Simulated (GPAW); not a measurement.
# HgSe (F-43m) in GPAW: further runs

One crystal, HgSe, is run at these levels: revPBE+D4, BLYP+D3(BJ), BLYP+D4, BLYP; tasks: relaxation of cell and atoms.

Program: GPAW 26.7.0. These are calculated values, not measurements. Logs are shortened: lines on timing, memory, paths and dates and some standing lists are left out, and cuts for length are marked. The log counts tension as positive stress, the text compression.

### Step 1. The crystal as given

Symmetry: F-43m, No. 216, cubic system. Conventional cell: a = 6.078 Å, b = 6.078 Å, c = 6.078 Å, α = 90.00°, β = 90.00°, γ = 90.00°. Hg (site symmetry -43m) is surrounded by 4 Se at 2.63 Å. Se (site symmetry -43m) has 4 Hg at 2.63 Å as nearest neighbours.

### Step 2. Relaxation of cell and atoms, revPBE+D4

Input file run.py:

```python
from ase.calculators.mixing import SumCalculator
from ase.filters import FrechetCellFilter
from ase.io import read, write
from ase.optimize import BFGS
from dftd4.ase import DFTD4
from gpaw import GPAW, PW

atoms = read('HgSe.xyz')

calc = GPAW(mode=PW(600),
            xc='revPBE',
            kpts={'size': (8, 8, 8), 'gamma': True},
            occupations={'name': 'fermi-dirac', 'width': 0.05},
            nbands=18,
            convergence={'density': 1e-05, 'forces': 0.0001},
            maxiter=150,
            txt='gpaw.txt')
atoms.calc = SumCalculator([calc, DFTD4(method='revpbe')])
opt = BFGS(FrechetCellFilter(atoms), trajectory='relax.traj', logfile='-')
done = opt.run(fmax=0.01, steps=60)
calc.write('gs.gpw')
write('result.traj', atoms)
print('Converged:', done)
print('Cell:', atoms.cell.cellpar().round(4))
print('Volume:', round(atoms.get_volume(), 4))
print(atoms.get_scaled_positions().round(5))
```

Input file HgSe.xyz:

```xyz
2
Lattice="0.0000000000 3.0390000000 3.0390000000 3.0390000000 0.0000000000 3.0390000000 3.0390000000 3.0390000000 0.0000000000" Properties=species:S:1:pos:R:3 pbc="T T T"
Hg     0.0000000000      0.0000000000      0.0000000000
Se     4.5585000000      4.5585000000      4.5585000000
```

Potentials or basis: the program's PAW data sets (release 1.2.1) made for this functional, pw.

Run with:

```console
> OMP_NUM_THREADS=1 python run.py
```

gpaw.txt:

```text
__  _  _
 | _ |_)|_||  |
 |__||  | ||/\| - 26.7.0

Input parameters:
  mode=PW(ecut=600.0),
  convergence={'density': 1e-05, 'forces': 0.0001},
  kpts=MonkhorstPack(size=(8, 8, 8), gamma=True),
  maxiter=150,
  nbands=18,
  occupations=Occupations(name='fermi-dirac', width=0.05),
  xc=XC(name='revPBE')

Diagonalizing LCAO Hamiltonian
Converting LCAO to pw mode

                     Se

       Hg

Atoms  # Å, Bohr magnetons
|   | symbol |        x |        y |        z |    initial magnetic moments |
|---|--------|----------|----------|----------|-----------------------------|
| 0 |     Hg | 0.000000 | 0.000000 | 0.000000 | ( 0.0000,  0.0000,  0.0000) |
| 1 |     Se | 4.558500 | 4.558500 | 4.558500 | ( 0.0000,  0.0000,  0.0000) |

Unit cell  # Å
| periodic |        x |        y |        z |  lengths |    angles |
|----------|----------|----------|----------|----------|-----------|
|      yes | 0.000000 | 3.039000 | 3.039000 | 4.297795 | 60.000000 |
|      yes | 3.039000 | 0.000000 | 3.039000 | 4.297795 | 60.000000 |
|      yes | 3.039000 | 3.039000 | 0.000000 | 4.297795 | 60.000000 |

Number of symmetries: 24
Symmetry operations  # r_c * U_cc + t_c -> r_c
|    | kind |            matrix            |
|----|------|------------------------------|
|  0 |  E   |  1, 0, 0,  0, 1, 0,  0, 0, 1 |
|  1 |  σ   |  1, 0, 0,  0, 0, 1,  0, 1, 0 |
|  2 |  σ   |  1, 0,-1,  0, 1,-1,  0, 0,-1 |
|  3 |  C3  |  1, 0,-1,  0, 0,-1,  0, 1,-1 |
|  4 |  C3  |  1,-1, 0,  0,-1, 1,  0,-1, 0 |
|  5 |  σ   |  1,-1, 0,  0,-1, 0,  0,-1, 1 |
|  6 |  σ   |  0, 1, 0,  1, 0, 0,  0, 0, 1 |
|  7 |  C3  |  0, 1, 0,  0, 0, 1,  1, 0, 0 |
|  8 |  C2  |  0, 1,-1,  1, 0,-1,  0, 0,-1 |
|  9 |  S4  |  0, 1,-1,  0, 0,-1,  1, 0,-1 |
| 10 |  C3  |  0, 0, 1,  1, 0, 0,  0, 1, 0 |
| 11 |  σ   |  0, 0, 1,  0, 1, 0,  1, 0, 0 |
| 12 |  S4  |  0, 0,-1,  1, 0,-1,  0, 1,-1 |
| 13 |  C3  |  0, 0,-1,  0, 1,-1,  1, 0,-1 |
| 14 |  S4  |  0,-1, 1,  1,-1, 0,  0,-1, 0 |
| 15 |  C2  |  0,-1, 1,  0,-1, 0,  1,-1, 0 |
| 16 |  C3  |  0,-1, 0,  1,-1, 0,  0,-1, 1 |
| 17 |  S4  |  0,-1, 0,  0,-1, 1,  1,-1, 0 |
| 18 |  S4  | -1, 1, 0, -1, 0, 1, -1, 0, 0 |
| 19 |  C3  | -1, 1, 0, -1, 0, 0, -1, 0, 1 |
| 20 |  C3  | -1, 0, 1, -1, 1, 0, -1, 0, 0 |
| 21 |  S4  | -1, 0, 1, -1, 0, 0, -1, 1, 0 |
[... 191 lines left out ...]
Stress tensor  # eV/Ang^3
|         x |         y |         z |
|-----------|-----------|-----------|
| -0.041106 | -0.000000 |  0.000000 |
| -0.000000 | -0.041106 |  0.000000 |
|  0.000000 |  0.000000 | -0.041106 |

Forces  # eV/Ang
|       x |        y |        z |
|---------|----------|----------|
| 0.00000 |  0.00000 | -0.00000 |  # Hg   0
| 0.00000 | -0.00000 | -0.00000 |  # Se   1

Diagonalizing LCAO Hamiltonian
Converting LCAO to pw mode

                     Se

       Hg

Atoms  # Å, Bohr magnetons
|   | symbol |        x |        y |        z |    initial magnetic moments |
|---|--------|----------|----------|----------|-----------------------------|
| 0 |     Hg | 0.000000 | 0.000000 | 0.000000 | ( 0.0000,  0.0000,  0.0000) |
| 1 |     Se | 4.574191 | 4.574191 | 4.574191 | ( 0.0000,  0.0000,  0.0000) |

Unit cell  # Å
| periodic |         x |         y |         z |  lengths |    angles |
|----------|-----------|-----------|-----------|----------|-----------|
|      yes | -0.000000 |  3.049461 |  3.049461 | 4.312589 | 60.000009 |
|      yes |  3.049461 | -0.000000 |  3.049461 | 4.312589 | 60.000009 |
|      yes |  3.049461 |  3.049461 | -0.000000 | 4.312589 | 60.000009 |

Number of symmetries: 6
Symmetry operations  # r_c * U_cc + t_c -> r_c
|   | kind |            matrix            |
|---|------|------------------------------|
| 0 |  E   |  1, 0, 0,  0, 1, 0,  0, 0, 1 |
| 1 |  σ   |  1, 0, 0,  0, 0, 1,  0, 1, 0 |
| 2 |  σ   |  0, 1, 0,  1, 0, 0,  0, 0, 1 |
| 3 |  C3  |  0, 1, 0,  0, 0, 1,  1, 0, 0 |
| 4 |  C3  |  0, 0, 1,  1, 0, 0,  0, 1, 0 |
| 5 |  σ   |  0, 0, 1,  0, 1, 0,  1, 0, 0 |
[... 196 lines left out ...]
Forces  # eV/Ang
|        x |        y |        z |
|----------|----------|----------|
|  0.00000 |  0.00000 |  0.00000 |  # Hg   0
| -0.00000 | -0.00000 | -0.00000 |  # Se   1

Interpolating wave functions to new cell

                     Se

       Hg

Atoms  # Å, Bohr magnetons
|   | symbol |        x |        y |        z |    initial magnetic moments |
|---|--------|----------|----------|----------|-----------------------------|
| 0 |     Hg | 0.000000 | 0.000000 | 0.000000 | ( 0.0000,  0.0000,  0.0000) |
| 1 |     Se | 4.631516 | 4.631516 | 4.631516 | ( 0.0000,  0.0000,  0.0000) |
[... 213 lines left out ...]
Forces  # eV/Ang
|        x |        y |        z |
|----------|----------|----------|
| -0.00000 | -0.00000 | -0.00000 |  # Hg   0
|  0.00000 |  0.00000 |  0.00000 |  # Se   1

Interpolating wave functions to new cell

                     Se

       Hg

Atoms  # Å, Bohr magnetons
|   | symbol |        x |        y |        z |    initial magnetic moments |
|---|--------|----------|----------|----------|-----------------------------|
| 0 |     Hg | 0.000000 | 0.000000 | 0.000000 | ( 0.0000,  0.0000,  0.0000) |
| 1 |     Se | 4.635763 | 4.635763 | 4.635763 | ( 0.0000,  0.0000,  0.0000) |
[... 211 lines left out ...]
Forces  # eV/Ang
|        x |        y |        z |
|----------|----------|----------|
| -0.00000 | -0.00000 | -0.00000 |  # Hg   0
|  0.00000 |  0.00000 |  0.00000 |  # Se   1

# Writing to gs.gpw (mode='')
```

stdout:

```text
Step          Energy          fmax
BFGS:    0       -5.302986        0.481083
BFGS:    1       -5.311877        0.377047
BFGS:    2       -5.326867        0.025844
BFGS:    3       -5.326955        0.001588
Converged: True
Cell: [ 4.3706  4.3706  4.3706 60.     60.     60.    ]
Volume: 59.0363
[[0.   0.   0.  ]
 [0.75 0.75 0.75]]
```

It took 2.1 min on 1 thread of Arm Neoverse V1, shared host; peak memory 0.3 GiB.

Results:

```
Free energy                            : -5.3273 eV
Relaxed volume                         : 29.52 Å³/atom
Relaxed cell                           : a = 4.371 Å, b = 4.371 Å, c = 4.371 Å, α = 60.00°, β = 60.00°, γ = 60.00°
Space group after relaxing (to 0.05 Å) : F-43m (No. 216)
Energy gained by relaxing              : 12.0 meV/atom
Ionic steps                            : 4
Pressure after relaxing                : 0.0 GPa
Band gap on the k mesh                 : none (metal or under the smearing width)
Dispersion energy per atom             : -0.546 eV
```

Step by step:
```
step  energy change (eV)  largest force (eV/Å)  pressure (GPa)  volume (Å³)
   1              0.0000                0.0000            2.75        56.13
   2             -0.0089                0.0000            2.13        56.72
   3             -0.0239                0.0000            0.14        58.87
   4             -0.0240                0.0000            0.01        59.04
```

Final structure:
```
Hg Se
1.0
     0.00000    3.09051    3.09051
     3.09051    0.00000    3.09051
     3.09051    3.09051    0.00000
Hg Se
1 1
Direct
  0.00000 0.00000 0.00000
  0.75000 0.75000 0.75000
```

Caveat: the real-space grid changes only in steps as the cell moves; pairwise dispersion overbinds metals, which lowers pressure and volume. Zero-point motion and thermal expansion aren't in these numbers.

(Continued in part 2 of 2.)
